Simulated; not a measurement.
**CuPt: a single-point run**

Wanted: a converged single-point run for CuPt, and a check of what comes out. The structure is shown as the input types it.

Computed with an electronic-structure code (DFT, LDA, PAW with the program's default frozen-core files, scalar-relativistic, unless a step's input says otherwise).

2 further runs of the same task are left out: 2 that didn't finish.

## (1) Starting point

Symmetry: R-3m, No. 166, trigonal system. Conventional cell: a = 2.725 Å, b = 2.725 Å, c = 12.733 Å, α = 90.00°, β = 90.00°, γ = 120.00°. Cu (site symmetry -3m) is surrounded by 6 Pt at 2.64 Å and 6 Cu at 2.72 Å. Pt (site symmetry -3m) is surrounded by 6 Cu at 2.64 Å and 6 Pt at 2.72 Å.

As a file:

```cif
data_structure
_symmetry_space_group_name_H-M 'P 1'
_symmetry_Int_Tables_number 1
_cell_length_a 4.5266
_cell_length_b 4.5266
_cell_length_c 4.5266
_cell_angle_alpha 35.030
_cell_angle_beta 35.030
_cell_angle_gamma 35.030
_cell_volume 27.29
loop_
_atom_site_label
_atom_site_type_symbol
_atom_site_fract_x
_atom_site_fract_y
_atom_site_fract_z
_atom_site_occupancy
Cu1 Cu 0.00000 0.00000 0.00000 1
Pt1 Pt 0.50000 0.50000 0.50000 1
```

## (2) The calculation

The input, input.yaml:

```yaml
crystal:
  lattice:
    - [1.3622969706, 0.7865225227, 4.24445499]
    - [-1.3622969706, 0.7865225227, 4.24445499]
    - [0.0, -1.5730450454, 4.24445499]
  atoms:
    - { symbol: Cu, position: [0.0, 0.0, 0.0] }
    - { symbol: Pt, position: [0.5, 0.5, 0.5] }
kpoints:
  mp_grid: { grid: [17, 17, 17] }
  band_path:
    path:
      - [0.0, 0.0, 0.0]
      - [0.5, 0.5, 0.5]
      - [0.8104411507, 0.1895588493, 0.5]
      - [0.5, -0.1895588493, 0.1895588493]
      - [0.5, 0.0, 0.0]
      - [0.0, 0.0, 0.0]
      - [0.3447794247, -0.3447794247, 0.0]
      - [0.6552205753, 0.0, 0.3447794247]
      - [0.5, 0.0, 0.5]
    npoints: 5
scf:
  occupations: { method: fermi_dirac, width: 0.08 }
  max_iter: 60
hamiltonian:
  xc: lda
  pseudopotentials: { kind: paw }
output:
  forces: true
  stress: true
  eigenvalues: true
  efg: { contact_densities: true }
basis:
  ecutwfc: "120 eV"
```

Run with:

```bash
dft run input.yaml --threads 1 --pin off --max-ram 2048MiB --backend cpu --events-out ev --progress --plain --runs-dir out
```

The program printed:

```text
Warning: basis.ecutwfc = 120 eV is below the records' recommended 420 eV, and the density's cutoff is lower with it unless basis.ecutrho_ratio is high enough to keep the records' density cutoff: compare with a run at a higher cutoff
basis.fft_grid_basis auto: the FFT boxes are laid along the combinations [[1, 0, -1], [0, 1, -1], [0, 0, 1]] of the cell's own vectors, 2.725, 2.725 and 4.527 Å long. The dense box has 15×15×18 points. Along the cell's own vectors, as sized, it would have 18×18×18, 1.44 times as many. Of the 12 symmetry operations that the crystal satisfies within crystal.symmetry.tolerance (time reversal apart; of a slab, those that keep its plane) the dense box along the cell's own vectors carries 12, and the one as laid loses 8 of those. basis.fft_grid_basis: typed keeps the cell's own vectors: state it where this run's energies or levels are differenced outside the engine with another run's, or held beside a run that keeps those vectors.
Pt: output.efg is read without spin–orbit coupling, which moves field gradients at and beside such atoms by some per cent and up to a factor of two; PAW files take it under magnetization.noncollinear and magnetization.spin_orbit
Engine: dft
Pseudopotentials: kind: paw
Pseudopotential: Cu, paw, valence charge 19, recommended cutoff 420 eV (normal)
Pseudopotential: Pt, paw, valence charge 18, recommended cutoff 420 eV (normal)
Functional definition: SPW92
  exchange = slater_x
  correlation = pw_c
Crystal: 2 atoms, lattice volume = 27.287 Å³
Basis set: ecut = 120 eV, 91 PW (Γ), FFT grids on a1−a3, a2−a3, a3
Bands: 23, of which v1, the nominal top of the filled ones, is band 19 counted from 1 (18 counted from 0)
Symmetry: 12 space group operations
Space group: R-3m (ITA 166), of the structure as read, at distance tolerance 3.0e-5 Å
k-points: 489 of 4913
Non-local potential: Cu, projectors of the file, l = 0: 3, l = 1: 2, l = 2: 3, l = 3: 1
Non-local potential: Pt, projectors of the file, l = 0: 3, l = 1: 2, l = 2: 2, l = 3: 1
PAW form: soft (Blöchl's): semilocal exchange-correlation on the pseudo side does not see the compensation charge
PAW frozen core: Cu, regenerated for the run's functional, and the local potential with it (the file was generated under x = pbe(κ = 0.804, μ = 0.2195149727645171), c = pbe(β = 0.06672455060314922))
PAW frozen core: Pt, regenerated for the run's functional, and the local potential with it (the file was generated under x = pbe(κ = 0.804, μ = 0.2195149727645171), c = pbe(β = 0.06672455060314922))
PAW one-centre angular grid: Cu, 590 points (default); XC on 64 Gauss nodes
PAW one-centre angular grid: Pt, 590 points (default); XC on 64 Gauss nodes
Initial density: superposition of atomic densities (neutral atoms: chi_scale 0, normalization atom), corrected by the library's trained network
Initial wavefunctions: pseudopotential atomic-orbital guess
Functional: x = slater, c = lda
SCF iter   1: F=—  HF=-18555.934516 eV  |F-HF|=—  |Δ(HF+E_count)|=         —  Δρ=1.23e0  dr2=2.18e2  ethr=1.77e-3  ⟨swp⟩=1.0  Hψ=39989  notcnv=0
preconditioner: auto → LDOS  [metal: Δε(μ)=0.006 eV  Ē_g=11.086 eV  σ=0.080 eV  W_gap=0.02  n_scr=14 (ndim 8)  ℏωp=32.6 eV  f_vac=0.074  D(μ)=2.06/eV (n_scr^D=28)  β→1.0]
SCF iter   2: F=—  HF=-18450.798852 eV  |F-HF|=—  |Δ(HF+E_count)|=    1.05e2  Δρ=5.48e-1  dr2=7.65e1  ethr=1.77e-3  ⟨swp⟩=5.4  Hψ=39663  notcnv=0  defer=5
SCF iter   3: F=—  HF=-18411.872715 eV  |F-HF|=—  |Δ(HF+E_count)|=    3.89e1  Δρ=1.14e-1  dr2=2.56e0  ethr=1.77e-3  ⟨swp⟩=4.0  Hψ=31714  notcnv=0  defer=137
SCF iter   4: F=—  HF=-18410.814937 eV  |F-HF|=—  |Δ(HF+E_count)|=    1.06e0  Δρ=4.12e-2  dr2=2.78e-1  ethr=1.77e-3  ⟨swp⟩=2.6  Hψ=22332  notcnv=0  defer=116
SCF iter   5: F=—  HF=-18410.712977 eV  |F-HF|=—  |Δ(HF+E_count)|=   1.02e-1  Δρ=8.62e-3  dr2=2.48e-2  ethr=7.50e-4  ⟨swp⟩=2.1  Hψ=21970  notcnv=0  defer=133
SCF iter   6: F=—  HF=-18410.702726 eV  |F-HF|=—  |Δ(HF+E_count)|=   1.03e-2  Δρ=1.01e-3  dr2=3.25e-4  ethr=6.71e-5  ⟨swp⟩=2.7  Hψ=17251  notcnv=0  defer=128
SCF iter   7: F=—  HF=-18410.702602 eV  |F-HF|=—  |Δ(HF+E_count)|=   1.23e-4  Δρ=1.22e-4  dr2=2.53e-6  ethr=8.79e-7  ⟨swp⟩=2.5  Hψ=16293  notcnv=0  defer=128
SCF iter   8: F=—  HF=-18410.702592 eV  |F-HF|=—  |Δ(HF+E_count)|=   1.07e-5  Δρ=4.24e-5  dr2=3.52e-7  ethr=6.83e-9  ⟨swp⟩=2.2  Hψ=15738  notcnv=0  defer=128
SCF iter   9: F=-18410.702591 eV  HF=-18410.702591 eV  |F-HF|=2.83e-9  |Δ(HF+E_count)|=   1.52e-7  Δρ=5.24e-6  dr2=4.86e-9  ethr=2.70e-10  ⟨swp⟩=5.1  Hψ=40617  notcnv=0
the search or the solves at the SCF's close seem to have found levels that the self-consistency loop had missed (the run counts 1). By its estimate they hold under 1e-12 electrons; where the run keeps them, the occupations were computed again with them
SCF 1 converged in 9 iterations: F = -18410.702591 eV  dr2 = 4.86e-9
NSCF: frozen V_eff on 41 k-points
SCF converged after 9 iterations
Free energy (F): -18410.702591 eV
Harris-Foulkes:  -18410.702591 eV  (|F-HF|=2.83e-9)
Internal energy: -18410.692180 eV  (E = F + TS)
E sigma→0 (E₀):  -18410.697386 eV
Entropy (-TS):   -0.010411 eV (-5.206 meV/atom)
Fermi energy:    22.802304 eV
--- Per-component energies (eV) ---
  E_band       = -907.943603
  E_kinetic    = 1158.740508
  E_local      = -4784.477618  (includes V_loc(G=0)·N_el)
  E_nonlocal   = 553.559910
  E_hartree    = 1783.668009
  E_xc         = -385.482598
  E_vxc        = -467.237425  (∫ρ·V_xc dr)
  E_paw        = -10778.003887  (= ΣΔE_a)
  E_vpaw       = -933.330682  (= ΣTr[D̂ρ^β])
  E_aug_tail   = -2.539239  (compensation charges beyond the density's cutoff)
  E_ewald      = -5957.070796
  E_core_change = 0.913530  (= ΣΔE_core)
  E_smearing   = -0.010411  (= −TS)
  E_closure    = 0.000000  (closes the sum)
  Σ components = -18410.702591   (vs F -18410.702591, Δ=0.00e0)
--- Forces (eV/Å), atoms counted from 1 ---
  atom   1  Cu     0.00000000     0.00000000    -0.00000000
  atom   2  Pt     0.00000000     0.00000000    -0.00000000
  max |Σ_I F_I| component: 5.10e-29 eV/Å
--- Stress (GPa, compression-positive) ---
      165.907398      -0.000000       0.000000
        0.000000     165.907398       0.000000
        0.000000      -0.000000      74.438212
  P = ⅓ Tr σ = 135.4177 GPa (1354.177 kbar)
--- PAW observables at the nuclei: V_zz in 10²¹ V/m², potentials from the cell's mean, atoms counted from 1 ---
  atom   1  Cu V_zz =    -5.955517   η = 0.0000   by run symmetry: allowed
            electrostatic potential = -3650.935466 V   contact ρ = none
  atom   2  Pt V_zz =   +10.678330   η = 0.0000   by run symmetry: allowed
            electrostatic potential = -16062.262066 V   contact ρ = 12039512.152895 e/Å³
--- Band table (eV; the first three rows and the last of 489) ---
  k-point 0: bands = ["-121.3328", "-98.8160", "-77.5964", "-77.5964", "-75.7210", "-45.5051", "-45.5051", "-42.6087", "-4.5753", "-4.5753", "-2.5464", "-1.6304", "-1.6304", "10.5194", "13.4170", "15.1687", "15.1687", "21.4307", "21.4307", "23.7156", "27.8646", "36.6638", "40.7111"]
  k-point 1: bands = ["-120.9782", "-98.9730", "-79.0674", "-78.7818", "-71.9607", "-46.0131", "-45.9499", "-42.1146", "-5.1351", "-4.8845", "-1.9502", "-1.4708", "-0.3684", "10.3212", "14.1436", "14.4550", "14.4586", "21.3229", "21.4420", "24.0043", "27.9640", "36.8559", "40.0549"]
  k-point 2: bands = ["-118.7795", "-98.4021", "-78.1930", "-72.9692", "-69.6280", "-45.7309", "-44.1915", "-41.8756", "-2.9265", "-2.8245", "-0.7134", "0.9643", "3.4341", "11.3388", "14.6147", "15.8595", "16.1779", "20.7943", "21.4986", "24.8743", "28.1960", "37.5863", "38.2898"]
  k-point 488: bands = ["-120.3648", "-98.9761", "-76.8108", "-75.3721", "-73.0130", "-45.2301", "-44.5655", "-43.9900", "-4.4173", "-3.5008", "-2.4421", "2.3284", "2.6295", "11.4658", "15.2498", "15.4251", "15.8255", "16.4613", "21.2277", "21.2306", "33.9117", "37.1122", "37.1678"]
```

Run time: 6 s. Hardware: 1 thread of Intel Xeon 6975P-C (Granite Rapids), shared host; peak memory 0.46 GiB.

## (3) A second look at the input

The program finished normally, with warnings (cutoff below recommended, gradients without spin orbit). It gives a pressure of 135 GPa, which is large; a structure far from rest gives such values too, whatever the setting.

The suspect setting: basis.ecutwfc is 120 eV. With so few plane waves the basis is incomplete by a wide margin. The potentials' recommended cutoff is 420 eV.

To check: delete basis.ecutwfc (the default then holds).

## (4) A check with that setting changed

Besides the cure, the input differs in scf.max_iter.

input.yaml: that of step 2 with these lines changed.

```diff
@@ -24,3 +24,2 @@
   occupations: { method: fermi_dirac, width: 0.08 }
-  max_iter: 60
 hamiltonian:
@@ -33,3 +32 @@
   efg: { contact_densities: true }
-basis:
-  ecutwfc: "120 eV"
```

Run with:

```bash
dft run input.yaml --threads 1 --pin off --max-ram 2048MiB --backend cpu --events-out ev --progress --plain --runs-dir out
```

From the output:

```text
[...]
Basis set: ecut = 420 eV, 537 PW (Γ), FFT grids on a1−a3, a2−a3, a3
[...]
k-points: 489 of 4913
[...]
SCF iter   1: F=—  HF=-18800.989086 eV  |F-HF|=—  |Δ(HF+E_count)|=         —  Δρ=1.39e-2  dr2=3.99e-2  ethr=1.77e-3  ⟨swp⟩=5.1  Hψ=43225  notcnv=0
preconditioner: auto → Kerker (q_TF=auto, 2.870 Å⁻¹)  [metal: Δε(μ)=0.037 eV  Ē_g=10.640 eV  σ=0.080 eV  W_gap=0.11  n_scr=14 (ndim 8)  ℏωp=32.6 eV  f_vac=0.000  D(μ)=0.65/eV (n_scr^D=2)]
SCF iter   2: F=—  HF=-18800.980627 eV  |F-HF|=—  |Δ(HF+E_count)|=   8.46e-3  Δρ=5.22e-3  dr2=1.50e-2  ethr=1.08e-4  ⟨swp⟩=2.1  Hψ=20807  notcnv=0  defer=37
[...]
SCF iter   6: F=—  HF=-18800.977513 eV  |F-HF|=—  |Δ(HF+E_count)|=   3.00e-6  Δρ=2.92e-5  dr2=1.88e-7  ethr=3.40e-8  ⟨swp⟩=2.4  Hψ=16281  notcnv=0  defer=37
SCF iter   7: F=-18800.977513 eV  HF=-18800.977513 eV  |F-HF|=7.15e-8  |Δ(HF+E_count)|=   7.54e-8  Δρ=1.41e-5  dr2=4.83e-8  ethr=2.70e-10  ⟨swp⟩=5.2  Hψ=47866  notcnv=0
[...]
SCF converged after 7 iterations
Free energy (F): -18800.977513 eV
[...]
E sigma→0 (E₀):  -18800.969314 eV
[...]
Fermi energy:    19.572392 eV
[...]
  P = ⅓ Tr σ = -9.7375 GPa (-97.375 kbar)
[...]
```

Run time: 10 s. Hardware: 1 thread of Intel Xeon 6975P-C (Granite Rapids), shared host; peak memory 0.58 GiB.

| run | ending | energy change | pressure (GPa) | gap (eV) | force (eV/Å) | cycles | time |
| --- | --- | --- | --- | --- | --- | --- | --- |
| first try | converged | +195.14 eV/atom | 135.4 | 0.00 | 0.00 | 9 | 6 s |
| second try | converged | 0 | -9.7 | 0.00 | 0.00 | 7 | 10 s |

## (5) Results

| quantity | value |
| --- | --- |
| first try | converged, 9 SCF cycles |
| fault in the input | cutoff far too low |
| second try | converged, 7 SCF cycles |
| energy (zero set by the potentials) | -18800.9775 eV |
| pressure | -9.74 GPa |
| gap on the mesh | none (metal on this mesh) |
| largest force | 0.000 eV/Å |

**Reading.** Both runs converge, but the first lies +195.14 eV/atom from the second; on mending, the pressure goes from 135.4 to -9.7 GPa. The second, on usual settings, is the one to trust of the two, though its own convergence isn't tested here.
